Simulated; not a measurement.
## All-electron card of In₂Pt

```xyz
3
Lattice="0.0000 3.1820 3.1820 3.1820 0.0000 3.1820 3.1820 3.1820 0.0000" Properties=species:S:1:pos:R:3 pbc="T T T"
In    1.5910    1.5910    1.5910
In    4.7730    4.7730    4.7730
Pt    0.0000    0.0000    0.0000
```

Atom numbers follow the list: In1, In2, Pt3.

The cell is COD entry 9009697, as deposited and not checked against the literature; nothing was relaxed.

No spin–orbit coupling, which matters for the heavy atoms here.

Methods: DFT, PBEsol, all-electron LAPW, scalar-relativistic; DFT, PBEsol, PAW with the program's default frozen-core files, scalar-relativistic.

For LAPW: a Γ-centred 11×11×11 k mesh, Fermi–Dirac smearing of 0.08 eV, basis error target 1 meV/atom, no spin polarisation. PAW takes a cutoff of 420 eV at this cell (files made with PBE, cores remade for this functional). The runs share mesh, smearing and spin set-up. Values come from LAPW unless marked.

- Pressure at this cell: 0.51 GPa
- Band gap: none: bands cross the Fermi level, a metal
- Density of states at the Fermi level (0.2 eV bin): 1.18 states/eV per cell
- Löwdin charges (with 0.11 e of the cell spilling out of the atomic basis, so their sizes and signs hang on that basis): In1 -0.07, Pt3 0.25 e
- Bader charges (from the PAW run): In1 +0.62, Pt3 -1.25 e
- Volume per atom: 21.48 Å³

Run times: of two timed runs behind this (inputs of 3 atoms), the shorter needed 22 s of wall time and the longer 41 s, on one thread of Intel Xeon 6975P-C (Granite Rapids). Launch command: `dft run input.yaml --threads 1 --pin off --max-ram 4096MiB --backend cpu --events-out ev --progress --plain --runs-dir out`. The hosts were shared, and the program was a development build.
